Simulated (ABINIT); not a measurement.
# Ti2C (R-3m) in ABINIT: settings compared

The runs below take Ti2C through band structure, with PBEsol, LDA, r2SCAN.

Program: ABINIT 10.8.3 (patched build). These are calculated values, not measurements. Logs are shortened: lines on timing, memory, paths and dates and some standing lists are left out, and cuts for length are marked. The log counts tension as positive stress, the text compression.

## (1) The structure

Symmetry: R-3m, No. 166, trigonal system. Conventional cell: a = 3.081 Å, b = 3.081 Å, c = 14.441 Å, α = 90.00°, β = 90.00°, γ = 120.00°. Around Ti (site symmetry 3m) lie 3 C at 2.11 Å. C (site symmetry -3m) has 6 Ti at 2.11 Å as nearest neighbours.

The cell comes from a database or a generator and needn't be the stable form of this composition.

## (2) Band structure, PBEsol

Contents of run.abi:

```
ndtset 2

pp_dirpath "./"
pseudos "Ti.upf, C.upf"

acell 3*1.0 Angstrom
rprim
     1.5406981810     0.8895225095     4.8137698526
    -1.5406981810     0.8895225095     4.8137698526
     0.0000000000    -1.7790450191     4.8137698526
ntypat 2
znucl 22 6
natom 3
typat 1 1 2
xred
     0.7545021700     0.7545021700     0.7545021700
     0.2454978300     0.2454978300     0.2454978300
     0.5000000000     0.5000000000     0.5000000000

ecut 42.0

ixc -116133

occopt 3
tsmear 0.05 eV

nstep 100

iomode 3
prtwf 0
prteig 0
prtebands 0
enunit 1
prtden1 1

kptopt1 1
ngkpt1 10 10 10
nshiftk1 1
shiftk1 0.0 0.0 0.0
nband1 18
tolvrs1 1.0e-10

iscf2 -2
getden2 1
nband2 24
nbdbuf2 4
tolwfr2 1.0e-11
kptopt2 -2
ndivsm2 5
prteig2 1
prtvol2 -3
kptbounds2
     0.0000000000     0.0000000000     0.0000000000
     0.5000000000     0.0000000000     0.0000000000
     0.5000000000     0.1894308451    -0.1894308451
```

Potentials or basis: PseudoDojo NC SR PBEsol v0.4.1 standard.

The run is started by

```bash
> abinit run.abi > log 2>&1
```

run.abo:

```text
.Version 10.8.3 of ABINIT
 DATASET    1 : space group R-3 m (#166); Bravais hR (rhombohedral)
================================================================================
 Values of the parameters that define the memory need for DATASET  1.
     intxc =       0    ionmov =       0      iscf =       7    lmnmax =       6
     lnmax =       6     mgfft =      60  mpssoang =       3    mqgrid =    3001
     natom =       3  nloc_mem =       1    nspden =       1   nspinor =       1
    nsppol =       1      nsym =      12    n1xccc =    2501    ntypat =       2
    occopt =       3   xclevel =       2
       mpw =        3515          nfft =      216000          nkpt =         116
================================================================================
================================================================================

 DATASET    2 : space group R-3 m (#166); Bravais hR (rhombohedral)
================================================================================
 Values of the parameters that define the memory need for DATASET  2.
     intxc =       0    ionmov =       0      iscf =      -2    lmnmax =       6
     lnmax =       6     mgfft =      60  mpssoang =       3    mqgrid =    3001
     natom =       3  nloc_mem =       1    nspden =       1   nspinor =       1
    nsppol =       1      nsym =      12    n1xccc =    2501    ntypat =       2
    occopt =       3   xclevel =       2
       mpw =        3497          nfft =      216000          nkpt =          14
================================================================================
================================================================================

--------------------------------------------------------------------------------
------------- Echo of variables that govern the present computation ------------
--------------------------------------------------------------------------------
 -outvars: echo values of preprocessed input variables --------
            acell      1.8897261259E+00  1.8897261259E+00  1.8897261259E+00 Bohr
              amu      4.78800000E+01  1.20110000E+01
             ecut      4.20000000E+01 Hartree
           enunit           1
           getden1          0
           getden2          1
             iscf1          7
             iscf2         -2
              ixc     -116133
           jdtset        1    2
           kptopt1          1
           kptopt2         -2
         kptrlatt       10    0    0      0   10    0      0    0   10
          kptrlen1     5.82299521E+01
          kptrlen2     3.00000000E+01
            natom           3
            nband1         18
            nband2         24
           nbdbuf1          0
           nbdbuf2          4
           ndtset           2
           ndivsm1          0
           ndivsm2          5
            ngfft          60      60      60
             nkpt1        116
             nkpt2         14
            nstep         100
             nsym          12
           ntypat           2
           occopt           3
        prtebands           0
           prteig1          0
           prteig2          1
           prtvol1          0
           prtvol2         -3
            prtwf           0
            rprim      1.5406981810E+00  8.8952250950E-01  4.8137698526E+00
                      -1.5406981810E+00  8.8952250950E-01  4.8137698526E+00
                       0.0000000000E+00 -1.7790450191E+00  4.8137698526E+00
           shiftk1     0.00000000E+00  0.00000000E+00  0.00000000E+00
           shiftk2     5.00000000E-01  5.00000000E-01  5.00000000E-01
          spgroup         166
           tolvrs1     1.00000000E-10
           tolvrs2     0.00000000E+00
           tolwfr1     0.00000000E+00
           tolwfr2     1.00000000E-11
           tsmear      1.83746611E-03 Hartree
            typat      1  1  2
[... 230 lines left out ...]
  4.92E-12  1.94E-12  4.32E-12  2.77E-12  9.24E-12  4.35E-12  2.21E-12  5.37E-12
  6.27E-12  7.36E-12  7.80E-12  6.52E-12  3.21E-12  7.64E-12  5.91E-12  7.78E-12
  6.31E-12  9.31E-12  2.68E-12  9.00E-12  8.32E-12  6.52E-10  2.71E-09  9.81E-06
 -1.7175E+00 -1.7138E+00 -8.6103E-01 -8.4250E-01 -8.4210E-01 -8.4032E-01
 -8.3963E-01 -8.3924E-01 -5.6688E-02  1.8213E-01  2.5440E-01  2.6517E-01
[... 84 lines left out ...]
  7.47E-12  3.92E-12  5.41E-12  6.65E-12  9.45E-12  7.41E-12  8.24E-12  5.46E-12
  5.05E-12  8.27E-12  7.06E-12  4.72E-12  2.38E-10  1.44E-10  1.53E-07  1.05E-06
 -1.7139E+00 -1.7138E+00 -8.5366E-01 -8.5359E-01 -8.5204E-01 -8.4769E-01
 -8.4372E-01 -8.4339E-01  9.9402E-04  2.1014E-01  2.2015E-01  2.5490E-01
  3.2284E-01  3.3836E-01  3.8145E-01  3.8741E-01  4.5230E-01  4.5784E-01
  4.7161E-01  5.1228E-01  5.3364E-01  5.5717E-01  6.3262E-01  6.5018E-01
 Non-SCF case, kpt   14 (  0.50000  0.18943 -0.18943), residuals and eigenvalues=
  3.80E-12  7.62E-12  6.77E-12  6.39E-12  5.25E-12  6.04E-12  4.80E-12  4.65E-12
  4.20E-12  3.84E-12  4.43E-12  9.91E-12  3.36E-12  5.39E-12  5.41E-12  6.11E-12
  7.88E-12  4.97E-12  4.93E-12  5.82E-12  6.93E-12  1.52E-11  3.85E-06  1.23E-05
 -1.7139E+00 -1.7138E+00 -8.5524E-01 -8.5434E-01 -8.5069E-01 -8.4662E-01
 -8.4376E-01 -8.4326E-01  7.9887E-04  2.0980E-01  2.1715E-01  2.5514E-01
  3.2299E-01  3.3822E-01  3.7758E-01  4.0433E-01  4.4540E-01  4.5721E-01
  4.7425E-01  5.1709E-01  5.1919E-01  5.5023E-01  6.3923E-01  6.5225E-01

--- !ResultsGS
iteration_state: {dtset: 2, }
comment   : Summary of ground state results
lattice_vectors:
- [  2.9114976,   1.6809539,   9.0967067, ]
- [ -2.9114976,   1.6809539,   9.0967067, ]
- [  0.0000000,  -3.3619079,   9.0967067, ]
lattice_lengths: [   9.69807,    9.69807,    9.69807, ]
lattice_angles: [ 34.941,  34.941,  34.941, ] # degrees, (23, 13, 12)
lattice_volume:   2.6712079E+02
convergence: {deltae:  0.000E+00, res2:  0.000E+00, residm:  9.956E-12, diffor:  0.000E+00, }
etotal    :  -1.24685088E+02
entropy   :   0.00000000E+00
fermie    :   3.58556417E-01
cartesian_stress_tensor: null
pressure_GPa: null
xred      :
- [  7.5450E-01,   7.5450E-01,   7.5450E-01, Ti]
- [  2.4550E-01,   2.4550E-01,   2.4550E-01, Ti]
- [  5.0000E-01,   5.0000E-01,   5.0000E-01,  C]
cartesian_forces: null
force_length_stats: {min: null, max: null, mean: null, }
...

 Integrated electronic density in atomic spheres:
 ------------------------------------------------
 Atom  Sphere_radius  Integrated_density
    1        2.00000          9.52528519
    2        2.00000          9.52528519
    3        2.00000          3.99497902
================================================================================

 ----iterations are completed or convergence reached----

 Mean square residual over all n,k,spin=   55.794E-13; max=  99.561E-13
 reduced coordinates (array xred) for    3 atoms
       0.754502170000      0.754502170000      0.754502170000
       0.245497830000      0.245497830000      0.245497830000
       0.500000000000      0.500000000000      0.500000000000

 cartesian coordinates (angstrom) at end:
    1     -0.00000000000000    -0.00000000007545    10.89599939900184
    2      0.00000000000000    -0.00000000002455     3.54531015879816
    3      0.00000000000000    -0.00000000005000     7.22065477890000
 length scales=  1.889726125908  1.889726125908  1.889726125908 bohr
              =  1.000000000000  1.000000000000  1.000000000000 angstroms
 Eigenvalues (   eV  ) for nkpt=  14  k points:
 kpt#   1, nband= 24, wtk=  1.00000, kpt=  0.0000  0.0000  0.0000 (reduced coord)
 -46.73805  -46.63475  -23.43666  -22.91162  -22.91162  -22.86424  -22.83405  -22.83405
  -1.59820    4.88360    7.20102    7.20102    7.71986   10.23742   10.23742   10.75485
  11.70327   11.70327   12.77081   12.77081   13.82495   15.94827   15.94827   18.56125
 kpt#   2, nband= 24, wtk=  1.00000, kpt=  0.0625  0.0000  0.0000 (reduced coord)
 -46.73539  -46.63402  -23.42983  -22.92562  -22.91472  -22.86637  -22.84744  -22.83700
  -1.54255    4.95604    6.92255    7.21552    7.94440   10.16990   10.27964   10.78051
  11.54604   11.71214   12.76241   12.79375   13.90311   15.90439   15.97498   18.77138
 kpt#   3, nband= 24, wtk=  1.00000, kpt=  0.1250  0.0000  0.0000 (reduced coord)
 -46.72772  -46.63207  -23.40996  -22.96395  -22.92354  -22.88561  -22.87406  -22.84541
  -1.38371    5.16465    6.49698    7.25201    8.19545    9.97670   10.40263   10.85923
  11.19089   11.75626   12.73371   12.87620   14.08722   15.79145   16.03923   19.27158
 kpt#   4, nband= 24, wtk=  1.00000, kpt=  0.1875  0.0000  0.0000 (reduced coord)
 -46.71587  -46.62949  -23.37895  -23.01976  -22.94078  -22.93669  -22.88950  -22.85799
  -1.14518    5.48286    6.09853    7.29325    8.30120    9.69135   10.59691   10.73601
  11.06975   11.86923   12.68313   13.00696   14.36513   15.61654   16.10060   19.73545
 kpt#   5, nband= 24, wtk=  1.00000, kpt=  0.2500  0.0000  0.0000 (reduced coord)
[... 25 lines left out ...]
  -0.06386    5.27840    6.78554    6.81211    8.77881    8.87661    9.93831   10.88574
  12.57388   12.59478   12.81986   13.54661   14.20606   15.32817   16.44393   18.74724
 kpt#  12, nband= 24, wtk=  1.00000, kpt=  0.5000  0.1137 -0.1137 (reduced coord)
 -46.64162  -46.63367  -23.22320  -23.21695  -23.16734  -23.08293  -22.95561  -22.95053
  -0.01042    5.49893    6.36976    6.88048    8.77280    9.12246   10.12786   10.56110
  12.53017   12.55890   12.73161   13.74437   14.84161   14.94040   16.77359   18.41918
 kpt#  13, nband= 24, wtk=  1.00000, kpt=  0.5000  0.1515 -0.1515 (reduced coord)
 -46.63756  -46.63507  -23.22925  -23.22744  -23.18511  -23.06674  -22.95880  -22.94992
   0.02705    5.71816    5.99066    6.93617    8.78484    9.20719   10.37966   10.54187
  12.30773   12.45843   12.83306   13.93989   14.52098   15.16129   17.21446   17.69223
 kpt#  14, nband= 24, wtk=  1.00000, kpt=  0.5000  0.1894 -0.1894 (reduced coord)
 -46.63854  -46.63454  -23.27222  -23.24774  -23.14849  -23.03776  -22.95984  -22.94634
   0.02174    5.70882    5.90903    6.94265    8.78891    9.20352   10.27437   11.00249
  12.11983   12.44142   12.90492   14.07076   14.12778   14.97244   17.39438   17.74873

== END DATASET(S) ==============================================================
================================================================================

 -outvars: echo values of variables after computation  --------
            acell      1.8897261259E+00  1.8897261259E+00  1.8897261259E+00 Bohr
           etotal1    -1.2468508837E+02
            fcart1     8.4432789636E-19 -6.3379026222E-19  3.3579045969E-03
                      -1.2415400786E-18  5.1421022430E-19 -3.3579045969E-03
                       3.9721218229E-19  1.1958003792E-19  1.4456028966E-19
            rprim      1.5406981810E+00  8.8952250950E-01  4.8137698526E+00
                      -1.5406981810E+00  8.8952250950E-01  4.8137698526E+00
                       0.0000000000E+00 -1.7790450191E+00  4.8137698526E+00
           strten1     1.6028807593E-04  1.6028807615E-04  1.3848768583E-04
                       9.3191404487E-14  0.0000000000E+00  0.0000000000E+00
           xangst     -5.1673746920E-17 -7.5450476654E-11  1.0895999399E+01
                       2.4898289518E-17 -2.4549849184E-11  3.5453101588E+00
                       0.0000000000E+00 -5.0000256990E-11  7.2206547789E+00
             xred      7.5450217000E-01  7.5450217000E-01  7.5450217000E-01
                       2.4549783000E-01  2.4549783000E-01  2.4549783000E-01
                       5.0000000000E-01  5.0000000000E-01  5.0000000000E-01
 Calculation completed.
```

Wall time 16 min (1 thread of Arm Neoverse V2, shared host); peak memory 0.23 GiB.

What came out:

```yaml
Free_energy: -3392.8541 eV
Pressure: -4.5 GPa
Largest_force: 0.173 eV/Å
Band_gap_on_the_k_mesh: none (metal or under the smearing width)
Valence_electrons_inside_the_program's_atomic_spheres: Ti 9.53; C 4.00
```

Forces in eV/Å, atoms in the order of the input:
```
Ti   0.000  0.000  0.173
Ti   0.000  0.000 -0.173
C    0.000  0.000  0.000
```

Stress tensor (GPa, compression positive):
```
-4.72  0.00  0.00
 0.00 -4.72  0.00
 0.00  0.00 -4.07
```

Levels at the corners of the path, in eV from the Fermi level:
```tsv
point	band 11	band 12	band 13	band 14	band 15	band 16	band 17	band 18
Γ	-2.56	-2.56	-2.04	0.48	0.48	1.00	1.95	1.95
L	-3.01	-2.45	-1.29	-0.97	0.12	1.84	2.69	2.86
B1	-3.85	-2.81	-0.97	-0.55	0.52	1.25	2.36	2.68
```

## (3) Band structure, LDA

Edit run.abi of step 2 so:

```diff
@@ -3,3 +3,3 @@
 pp_dirpath "./"
-pseudos "Ti.upf, C.upf"
+pseudos "Ti.LDA_PW-JTH.xml, C.LDA_PW-JTH.xml"
 
@@ -19,5 +19,6 @@
 
-ecut 42.0
+ecut 19.0
+pawecutdg 38.0
 
-ixc -116133
+ixc 7
 
@@ -40,3 +41,3 @@
 nband1 18
-tolvrs1 1.0e-10
+tolvrs1 1.0e-9
```

Potentials or basis: JTH PAW LDA v2.0.

The run is started by

```bash
> abinit run.abi > log 2>&1
```

It took 2.7 min on 1 thread of Arm Neoverse V2, shared host; peak memory 0.19 GiB.

Results (log left out):

```yaml
Free_energy: -3355.0033 eV
Pressure: -8.7 GPa
Largest_force: 0.341 eV/Å
Band_gap_on_the_k_mesh: none (metal or under the smearing width)
Valence_electrons_inside_the_program's_atomic_spheres: Ti 10.29; C 2.46
```

Forces on the atoms (eV/Å):
```
Ti   0.000  0.000  0.341
Ti   0.000  0.000 -0.341
C    0.000  0.000  0.000
```

Stress tensor (GPa, compression positive):
```
-9.00  0.00  0.00
 0.00 -9.00  0.00
 0.00  0.00 -8.18
```

Levels at the corners of the path, in eV from the Fermi level:
| point | band 10 | band 11 | band 12 | band 13 | band 14 | band 15 | band 16 | band 17 | band 18 | band 19 |
| --- | --- | --- | --- | --- | --- | --- | --- | --- | --- | --- |
| Γ | -4.82 | -2.54 | -2.54 | -1.91 | 0.46 | 0.46 | 0.98 | 1.92 | 1.92 | 2.98 |
| L | -4.63 | -2.96 | -2.42 | -1.26 | -0.92 | 0.14 | 1.82 | 2.68 | 2.83 | 3.09 |
| B1 | -3.98 | -3.79 | -2.76 | -0.92 | -0.54 | 0.52 | 1.23 | 2.35 | 2.65 | 3.12 |

## (4) Band structure, r2SCAN

Edit run.abi of step 3 so:

```diff
@@ -3,3 +3,3 @@
 pp_dirpath "./"
-pseudos "Ti.LDA_PW-JTH.xml, C.LDA_PW-JTH.xml"
+pseudos "Ti.GGA_PBE-JTH.xml, C.GGA_PBE-JTH.xml"
 
@@ -19,6 +19,8 @@
 
-ecut 19.0
-pawecutdg 38.0
+ecut 23.0
+pawecutdg 45.0
 
-ixc 7
+ixc -497498
+usekden 1
+pawxcdev 0
 
@@ -35,2 +37,3 @@
 prtden1 1
+prtkden1 1
 
@@ -41,3 +44,3 @@
 nband1 18
-tolvrs1 1.0e-9
+tolvrs1 1.0e-7
 
@@ -45,2 +48,3 @@
 getden2 1
+getkden2 1
 nband2 24
```

Potentials or basis: JTH PAW PBE v2.0.

The run is started by

```bash
> abinit run.abi > log 2>&1
```

Run time: 14 min. Hardware: 1 thread of Arm Neoverse V2, shared host; peak memory 0.33 GiB.

The run converged. Its results:

```yaml
Free_energy: -3155.4354 eV
Pressure: 3.2 GPa
Largest_force: 0.044 eV/Å
Band_gap_on_the_k_mesh: none (metal or under the smearing width)
Valence_electrons_inside_the_program's_atomic_spheres: Ti 10.24; C 2.49
```

Forces on the atoms (eV/Å):
```
Ti   0.000  0.000  0.044
Ti   0.000  0.000 -0.044
C    0.000  0.000  0.000
```

Stress tensor (GPa, compression positive):
```
3.06 0.00 0.00
0.00 3.06 0.00
0.00 0.00 3.37
```

Levels at the corners of the path, in eV from the Fermi level:
| point | band 12 | band 13 | band 14 | band 15 | band 16 | band 17 |
| --- | --- | --- | --- | --- | --- | --- |
| Γ | -2.80 | -2.33 | 0.53 | 0.53 | 1.09 | 1.97 |
| L | -2.70 | -1.31 | -1.12 | 0.11 | 1.86 | 2.79 |
| B1 | -3.08 | -1.08 | -0.60 | 0.49 | 1.29 | 2.43 |

Caveat: the PAW data sets were made with another functional, which shifts forces and pressure a little.

## (5) Overview

```csv
level,potentials or basis,cutoff (eV),fine-grid cutoff,gap on the mesh (eV),pressure (GPa),largest force (eV/Å)
PBEsol,PseudoDojo NC SR PBEsol v0.4.1 standard,1143,-,none,-4.5,0.17
LDA,JTH PAW LDA v2.0,517,1034.03 eV,none,-8.7,0.34
r2SCAN,JTH PAW PBE v2.0,626,1224.51 eV,none,3.2,0.04
```

Alike in all rows: task band structure; no spin polarisation; cell as given; k mesh 10 × 10 × 10; smearing fermi-dirac 0.05 eV.

Caveats: the PAW data sets were made with another functional, which shifts forces and pressure a little (some runs).

Absolute energies hang on the potentials; compare differences alone.
